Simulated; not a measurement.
The cell is Cs2TiF6 (from a published structure); cell and atoms were relaxed with r2SCAN. Space group P-3m1 (No. 164), trigonal; conventional cell a = 6.205 Å, c = 4.974 Å, 18.43 Å³ an atom. Cs is surrounded by 12 F at 3.14–3.25 Å; Ti is surrounded by 6 F at 1.88 Å; F is surrounded by 1 Ti at 1.88 Å and 4 Cs at 3.14–3.25 Å.

```cif
data_structure
_symmetry_space_group_name_H-M 'P-3m1'
_symmetry_Int_Tables_number 164
_cell_length_a 6.2046
_cell_length_b 6.2046
_cell_length_c 4.9741
_cell_angle_alpha 90.000
_cell_angle_beta 90.000
_cell_angle_gamma 120.000
_cell_volume 165.83
loop_
_atom_site_label
_atom_site_type_symbol
_atom_site_symmetry_multiplicity
_atom_site_Wyckoff_symbol
_atom_site_fract_x
_atom_site_fract_y
_atom_site_fract_z
_atom_site_occupancy
Cs1 Cs 2 d 0.66667 0.33333 0.30030 1
Ti1 Ti 1 a 0.00000 0.00000 0.00000 1
F1 F 6 i 0.14476 0.85524 0.21158 1
```

3 runs of the program on this cell differ in the functional (and in the settings that go with it). Levels are in eV from each run's valence top; v1 is the last filled band, c1 the first empty one.

Run A, mean stress +0.3 GPa (compression positive):
```
point     v4     v3     v2     v1    c1    c2
    Γ  -0.10  -0.08   0.00   0.00  8.01  8.06
    M  -0.18  -0.12  -0.12  -0.07  8.01  8.08
    K  -0.23  -0.12  -0.10  -0.10  8.04  8.09
    A  -0.29  -0.17  -0.05  -0.05  8.04  8.04
    L  -0.35  -0.18  -0.15  -0.05  8.00  8.08
    H  -0.44  -0.12  -0.11  -0.11  8.04  8.04
```

Run B, mean stress +0.4 GPa (compression positive):
```
point     v4     v3     v2     v1    c1    c2
    Γ  -0.10  -0.08   0.00   0.00  7.21  7.26
    M  -0.19  -0.12  -0.12  -0.07  7.21  7.29
    K  -0.24  -0.12  -0.10  -0.10  7.24  7.29
    A  -0.29  -0.17  -0.05  -0.05  7.25  7.25
    L  -0.35  -0.18  -0.14  -0.05  7.21  7.28
    H  -0.44  -0.13  -0.11  -0.11  7.25  7.25
```

Run C, mean stress 0.0 GPa (compression positive):
```
point     v4     v3     v2     v1    c1    c2
    Γ  -0.14  -0.07   0.00   0.00  5.56  5.61
    M  -0.23  -0.12  -0.11  -0.06  5.56  5.62
    K  -0.24  -0.12  -0.09  -0.09  5.58  5.63
    A  -0.31  -0.16  -0.04  -0.04  5.59  5.59
    L  -0.35  -0.18  -0.13  -0.04  5.56  5.62
    H  -0.41  -0.15  -0.09  -0.09  5.59  5.59
```

Task: Match the runs to r2SCAN, HSE06, PBE0.

Result: A is PBE0, B is HSE06, C is r2SCAN. In order of the gap: r2SCAN 5.56, HSE06 7.21, PBE0 8.00 eV.

Spin-unpolarised calculation; the starting structure is a published one, and the numbers are computed.

The runs are scalar-relativistic, without spin-orbit coupling.

The program warns that its thresholds are loose for a hybrid's stress.

The meshes of the hybrids are coarse, so their gaps aren't converged to the digits shown.

Wall time of the runs with 9 atoms in the input, where recorded: PBE band structure, 13 s; r2SCAN single point, 15 s; r2SCAN relaxation, 58 s; PBE relaxation, 66 s. They ran on 2 threads (processor not recorded). Launch command: `dft run input.yaml --threads 2 --pin off --max-ram 29491MiB --backend cpu --events-out ev --progress --plain --runs-dir out`. The times give a sense of scale, and aren't a controlled comparison. The program was a development build.
